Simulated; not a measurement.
# LaN (P4/nmm): notebook

One crystal, LaN, is run at these levels: PBEsol; tasks: band structure.

Everything below comes from runs of the program. Logs are shortened: lines on timing, memory, paths and dates and some standing lists are left out, and cuts for length are marked.

### 1 The structure

The structure is tetragonal, space group P4/nmm (No. 129). The conventional cell has a = 4.458 Å, b = 4.458 Å, c = 3.756 Å, α = 90.00°, β = 90.00°, γ = 90.00°. La (site symmetry 4mm) has 4 N at 2.44 Å as nearest neighbours. N (site symmetry -4m2) has 4 La at 2.44 Å as nearest neighbours.

The cell comes from a database or a generator and needn't be the stable form of this composition.

### 2 Band structure, PBEsol

Input file input.yaml:

```yaml
crystal:
  lattice:
    - [4.458485, 0.0, 0.0]
    - [0.0, 4.458485, 0.0]
    - [0.0, 0.0, 3.756109]
  atoms:
    - { symbol: La, position: [0.0, 0.5, 0.73851] }
    - { symbol: La, position: [0.5, 0.0, 0.26149] }
    - { symbol: "N", position: [0.0, 0.0, 0.0] }
    - { symbol: "N", position: [0.5, 0.5, 0.0] }
kpoints:
  mp_grid: { grid: [6, 6, 7] }
  band_path:
    path:
      - [0.0, 0.0, 0.0]
      - [0.0, 0.5, 0.0]
      - [0.5, 0.5, 0.0]
      - [0.0, 0.0, 0.0]
      - [0.0, 0.0, 0.5]
      - [0.0, 0.5, 0.5]
      - [0.5, 0.5, 0.5]
      - [0.0, 0.0, 0.5]
    npoints: 12
scf:
  occupations: { method: fermi_dirac, width: 0.05 }
hamiltonian:
  xc: pbesol
  pseudopotentials: { kind: all_electron, lapw: { basis_error: 0.002 } }
output:
  forces: true
  stress: true
  eigenvalues: true
```

Potentials or basis: all-electron LAPW, scalar-relativistic.

Command:

```
> dft run input.yaml --threads 4 --pin off --max-ram 12288MiB --backend cpu --events-out ev --progress --plain --runs-dir out
```

Output:

```text
Warning: RAYON_NUM_THREADS=4 ignored (pool sized by the plan → 4); use --threads N
LAPW: plane waves up to 7.795 Å⁻¹, error target 2.0e-3 eV per atom; small_component_spin mean_spin; N in spheres of 1.113 Å, 7 of its electrons in bands, Dirac shells []; La in spheres of 1.323 Å, 29 of its electrons in bands, Dirac shells [] (how accurate: hamiltonian.pseudopotentials.lapw.basis_error, Limitations)
Engine: dft, x86_64-unknown-linux-gnu
Pseudopotentials: kind: all_electron
Pseudopotential: La, LAPW, valence charge 29, lapw/all_electron/scalar/gaussian/La, Koelling and Harmon's equation, gaussian nucleus
Pseudopotential: N, LAPW, valence charge 7, lapw/all_electron/scalar/gaussian/N, Koelling and Harmon's equation, gaussian nucleus
Functional definition: PBEsol
  exchange = pbesol_x
  correlation = pbesol_c
Crystal: 4 atoms, lattice volume = 74.664 Å³
Basis set: ecut = 231.52885541943886 eV, 593 PW (Γ), exchange–correlation at level 2
Bands: 44, of which v1, the nominal top of the filled ones, is band 36 counted from 1 (35 counted from 0)
Symmetry: 16 space group operations
Space group: P4/nmm (ITA 129), of the structure as read, at distance tolerance 4.2e-5 Å
k-points: 40 of 252
Non-local potential: La, projectors of the file, none
Non-local potential: N, projectors of the file, none
Initial density: superposition of atomic densities (chi_scale 0.1, normalization cell, long waves kept (reshape's long-wave potential 0.00 eV rms))
Initial wavefunctions: plane waves of lowest kinetic energy (no species holds an atomic orbital)
Functional: x = pbesol(κ = 0.804, μ = 0.12345679012345678), c = pbesol(β = 0.046)
iter 1 solved again at ethr=1.94e-2 eV; its pass at ethr=1.00e-1 eV (dr2=1.40e1 eV) is discarded
SCF iter   1: F=—  HF=-465018.432368 eV  |F-HF|=—  |Δ(HF+E_count)|=         —  Δρ=9.91e-2  dr2=1.40e1  ethr=1.94e-2  ⟨swp⟩=2.0  Hψ=11558  notcnv=0
preconditioner: auto → Resta (q_TF=auto, 2.712 Å⁻¹)  ε∞=4.0  [insulator: Δε(μ)=4.105 eV  Ē_g=13.202 eV  σ=0.050 eV  W_gap=1.00  n_scr=26 (ndim 8)  ℏωp=22.7 eV  f_vac=0.000  D(μ)=0.00/eV (n_scr^D=0)  ε∞_Penn≈4.0]
iter 2 solved again at ethr=1.94e-3 eV; its pass at ethr=1.94e-2 eV (dr2=1.40e0 eV) is discarded
SCF iter   2: F=—  HF=-465014.805427 eV  |F-HF|=—  |Δ(HF+E_count)|=    3.63e0  Δρ=4.04e-2  dr2=1.40e0  ethr=1.94e-3  ⟨swp⟩=2.0  Hψ=9558  notcnv=0
SCF iter   3: F=—  HF=-465013.360630 eV  |F-HF|=—  |Δ(HF+E_count)|=    1.44e0  Δρ=2.65e-2  dr2=1.14e0  ethr=1.94e-3  ⟨swp⟩=3.8  Hψ=6300  notcnv=0
SCF iter   4: F=—  HF=-465013.182513 eV  |F-HF|=—  |Δ(HF+E_count)|=         —  Δρ=6.87e-3  dr2=4.49e-2  ethr=1.59e-3  ⟨swp⟩=3.3  Hψ=6033  notcnv=0
the basis was enlarged: its passes take 713.0 KiB over the memory plan, 4 of 4 planned eigensolver slots
SCF iter   5: F=—  HF=-465013.142386 eV  |F-HF|=—  |Δ(HF+E_count)|=   4.01e-2  Δρ=6.90e-3  dr2=6.26e-2  ethr=6.24e-5  ⟨swp⟩=3.0  Hψ=6203  notcnv=0
SCF iter   6: F=—  HF=-465013.120597 eV  |F-HF|=—  |Δ(HF+E_count)|=   2.18e-2  Δρ=1.04e-3  dr2=1.68e-3  ethr=6.24e-5  ⟨swp⟩=3.0  Hψ=6256  notcnv=0
SCF iter   7: F=—  HF=-465013.120355 eV  |F-HF|=—  |Δ(HF+E_count)|=   2.42e-4  Δρ=4.70e-4  dr2=3.08e-4  ethr=2.33e-6  ⟨swp⟩=2.0  Hψ=5560  notcnv=0
SCF iter   8: F=—  HF=-465013.120332 eV  |F-HF|=—  |Δ(HF+E_count)|=   2.39e-5  Δρ=9.91e-5  dr2=1.30e-5  ethr=4.28e-7  ⟨swp⟩=3.0  Hψ=5791  notcnv=0
SCF iter   9: F=—  HF=-465013.120322 eV  |F-HF|=—  |Δ(HF+E_count)|=   9.67e-6  Δρ=7.76e-5  dr2=9.93e-6  ethr=1.80e-8  ⟨swp⟩=2.0  Hψ=5561  notcnv=0
SCF iter  10: F=—  HF=-465013.120319 eV  |F-HF|=—  |Δ(HF+E_count)|=   2.54e-6  Δρ=1.02e-5  dr2=1.63e-7  ethr=1.38e-8  ⟨swp⟩=3.0  Hψ=5670  notcnv=0
SCF iter  11: F=-465013.120320 eV  HF=-465013.120320 eV  |F-HF|=1.86e-9  |Δ(HF+E_count)|=   4.83e-7  Δρ=2.02e-6  dr2=2.56e-9  ethr=2.27e-10  ⟨swp⟩=3.0  Hψ=5791  notcnv=0
SCF 1 converged in 11 iterations: F = -465013.120320 eV  dr2 = 2.56e-9
the search or the solves at the SCF's close seem to have found levels that the self-consistency loop had missed (the run counts 1). By its estimate they hold under 1e-12 electrons; where the run keeps them, the occupations were computed again with them
NSCF: frozen V_eff on 85 k-points
SCF converged after 11 iterations
Free energy (F): -465013.120320 eV
Harris-Foulkes:  -465013.120320 eV  (|F-HF|=1.86e-9)
Internal energy: -465013.120320 eV  (E = F + TS)
E sigma→0 (E₀):  -465013.120320 eV
Fermi energy:    15.493302 eV
--- Per-component energies (eV) ---
  E_band       = -6027.172958
  E_kinetic    = 496387.631569
  E_xc         = -11286.952430
  E_electrostatic = -950113.799458  (all electrons and nuclei)
  E_smearing   = -0.000000  (= −TS)
  E_closure    = 0.000000  (closes the sum)
  E_atoms      = -464980.169633  (free atoms, spherical and without spin; not in F)
  Σ components = -465013.120320   (vs F -465013.120320, Δ=0.00e0)
  Basis errors (estimates in eV, not in F): energy 1.0e-3 per atom: plane waves 9.3e-4 (5.4e-4 summed), levels above the bands 2.6e-25, relativity 5.1e-8, radial functions 1.2e-4, core shells 7.2e-9; eigenvalues (radial functions only) 3.8e-6; not estimated: angular momenta, meshes, grids; target (lapw.basis_error) 2.0e-3; muffin-tin radii N 1.113 Å, La 1.323 Å
--- Forces (eV/Å), atoms counted from 1 ---
  atom   1  La    -0.00000000     0.00000000     0.14296947
  atom   2  La     0.00000000     0.00000000    -0.14296947
  atom   3  N     -0.00000000     0.00000000     0.00000000
  atom   4  N      0.00000000     0.00000000    -0.00000000
  max |Σ_I F_I| component: 0.00e0 eV/Å
--- Stress (GPa, compression-positive) ---
       -4.523554       0.000000       0.000000
        0.000000      -4.523554       0.000000
        0.000000       0.000000      -3.276464
  P = ⅓ Tr σ = -4.1079 GPa (-41.079 kbar)
--- Band table (eV; the first three rows and the last of 40) ---
  k-point 0: bands = ["-358.7610", "-358.7610", "-242.5161", "-242.5161", "-176.2594", "-176.2594", "-176.1877", "-176.1877", "-176.1877", "-176.1877", "-80.4154", "-80.4154", "-80.3893", "-80.3893", "-80.3891", "-80.3891", "-80.3560", "-80.3558", "-80.3284", "-80.3283", "-16.6133", "-16.2086", "-0.9222", "-0.9222", "-0.7861", "0.2895", "0.2895", "0.3861", "2.4468", "3.2395", "11.7578", "13.4684", "13.4684", "13.5353", "14.3868", "14.3868", "16.2836", "16.3358", "17.1826", "17.9505", "17.9774", "17.9774", "18.1144", "18.1271"]
  k-point 1: bands = ["-358.7610", "-358.7610", "-242.5161", "-242.5161", "-176.2594", "-176.2594", "-176.1877", "-176.1877", "-176.1877", "-176.1877", "-80.4154", "-80.4154", "-80.3893", "-80.3893", "-80.3892", "-80.3892", "-80.3560", "-80.3559", "-80.3284", "-80.3283", "-16.5814", "-16.2153", "-0.9314", "-0.8515", "-0.8515", "0.1494", "0.2460", "0.2460", "2.4837", "3.4075", "11.8689", "13.0818", "13.2561", "13.2561", "14.2280", "14.2280", "16.4065", "16.5864", "17.5654", "17.9261", "18.0521", "18.0521", "18.0641", "18.2246"]
  k-point 2: bands = ["-358.7610", "-358.7610", "-242.5161", "-242.5161", "-176.2594", "-176.2594", "-176.1877", "-176.1877", "-176.1877", "-176.1877", "-80.4154", "-80.4154", "-80.3893", "-80.3893", "-80.3892", "-80.3892", "-80.3560", "-80.3559", "-80.3284", "-80.3284", "-16.4976", "-16.2420", "-1.2316", "-0.6567", "-0.6567", "-0.3173", "0.1120", "0.1120", "2.5694", "3.7241", "11.9180", "12.3045", "12.9013", "12.9013", "13.7990", "13.7990", "16.7424", "17.2111", "17.9098", "18.0730", "18.2486", "18.2486", "18.2613", "18.4133"]
  k-point 39: bands = ["-358.7610", "-358.7610", "-242.5161", "-242.5161", "-176.2594", "-176.2594", "-176.1877", "-176.1877", "-176.1877", "-176.1877", "-80.4153", "-80.4153", "-80.3892", "-80.3892", "-80.3892", "-80.3892", "-80.3559", "-80.3559", "-80.3284", "-80.3284", "-16.3135", "-16.3135", "-1.5339", "-1.5339", "-0.7786", "-0.7786", "-0.3934", "-0.3934", "4.8835", "4.8835", "12.9311", "12.9311", "13.4097", "13.4097", "13.4796", "13.4796", "17.4508", "17.4508", "17.4532", "17.4532", "18.1832", "18.1832", "18.1938", "18.1938"]
```

Wall time 24 s (4 threads of Intel Xeon at 2.50GHz (Skylake/Cascade Lake), shared host); peak memory 0.47 GiB.

Results:

```yaml
Free_energy: -465013.1203 eV
Pressure: -4.1 GPa
Largest_force: 0.143 eV/Å
Band_gap_on_the_k_mesh: 1.63 eV, indirect (least direct gap 1.90 eV)
Band_gap_along_the_path: 1.60 eV, indirect (least direct gap 1.90 eV)
```

Forces on the atoms (eV/Å):
```
La   0.000  0.000  0.143
La   0.000  0.000 -0.143
N    0.000  0.000  0.000
N    0.000  0.000  0.000
```

Stress tensor (GPa, compression positive):
```
-4.52  0.00  0.00
 0.00 -4.52  0.00
 0.00  0.00 -3.28
```

Levels at the corners of the path, in eV from the valence-band top:
| point | band 32 | band 33 | band 34 | band 35 | band 36 | band 37 | band 38 | band 39 | band 40 | band 41 |
| --- | --- | --- | --- | --- | --- | --- | --- | --- | --- | --- |
| Γ | -1.21 | -1.21 | -1.15 | -0.30 | -0.30 | 1.60 | 1.65 | 2.50 | 3.27 | 3.29 |
| X | -2.07 | -1.15 | -1.15 | -1.03 | -1.03 | 1.77 | 1.77 | 2.68 | 2.68 | 2.90 |
| M | -3.03 | -1.44 | -1.44 | -0.60 | -0.60 | 1.75 | 1.75 | 2.37 | 2.37 | 3.43 |
| Γ | -1.21 | -1.21 | -1.15 | -0.30 | -0.30 | 1.60 | 1.65 | 2.50 | 3.27 | 3.29 |
| Z | -2.90 | -1.99 | -1.99 | -1.34 | -1.34 | 2.63 | 2.85 | 3.34 | 3.49 | 3.62 |
| R | -2.37 | -2.00 | -2.00 | -1.31 | -1.31 | 3.18 | 3.18 | 3.50 | 3.50 | 3.56 |
| A | -1.69 | -1.26 | -1.26 | -1.22 | -1.22 | 2.75 | 2.75 | 2.77 | 2.77 | 3.49 |
| Z | -2.90 | -1.99 | -1.99 | -1.34 | -1.34 | 2.63 | 2.85 | 3.34 | 3.49 | 3.62 |

Caveat: spin-orbit coupling is left out, which moves the levels of the heavy elements. As with any semilocal functional, this PBEsol gap is likely too small.

### 3 Band structure, PBEsol

Edit input.yaml of step 2 so:

```diff
@@ -27,3 +27,6 @@
   xc: pbesol
-  pseudopotentials: { kind: all_electron, lapw: { basis_error: 0.002 } }
+  pseudopotentials:
+    kind: all_electron
+    lapw: { basis_error: 0.002 }
+    relativity: none
 output:
```

Potentials or basis: all-electron LAPW, non-relativistic.

Command:

```
> dft run input.yaml --threads 4 --pin off --max-ram 12288MiB --backend cpu --events-out ev --progress --plain --runs-dir out
```

It took 25 s on 4 threads of Intel Xeon at 2.50GHz (Skylake/Cascade Lake), shared host; peak memory 0.46 GiB.

It converged, with:

```yaml
Free_energy: -450357.3572 eV
Pressure: -4.3 GPa
Largest_force: 0.085 eV/Å
Band_gap_on_the_k_mesh: 1.60 eV, indirect (least direct gap 1.69 eV)
Band_gap_along_the_path: 1.58 eV, indirect (least direct gap 1.65 eV)
```

Forces on the atoms (eV/Å):
```
La   0.000  0.000 -0.085
La   0.000  0.000  0.085
N    0.000  0.000  0.000
N    0.000  0.000  0.000
```

Stress tensor (GPa, compression positive):
```
-5.07  0.00  0.00
 0.00 -5.07  0.00
 0.00  0.00 -2.65
```

Levels at the corners of the path, in eV from the valence-band top:
```csv
point,band 33,band 34,band 35,band 36,band 37,band 38,band 39,band 40
Γ,-0.98,-0.98,-0.32,-0.32,1.58,1.70,1.77,1.88
X,-0.99,-0.99,-0.85,-0.85,1.80,1.80,1.85,1.85
M,-1.40,-1.40,-0.62,-0.62,1.65,1.65,1.95,1.95
Γ,-0.98,-0.98,-0.32,-0.32,1.58,1.70,1.77,1.88
Z,-1.71,-1.71,-1.31,-1.31,1.70,1.80,1.86,2.02
R,-1.72,-1.72,-1.11,-1.11,1.87,1.87,1.99,1.99
A,-1.26,-1.26,-0.98,-0.98,1.93,1.93,2.07,2.07
Z,-1.71,-1.71,-1.31,-1.31,1.70,1.80,1.86,2.02
```

Caveat: relativity is left out, which matters for the heavier elements; spin-orbit coupling is left out, which moves the levels of the heavy elements.
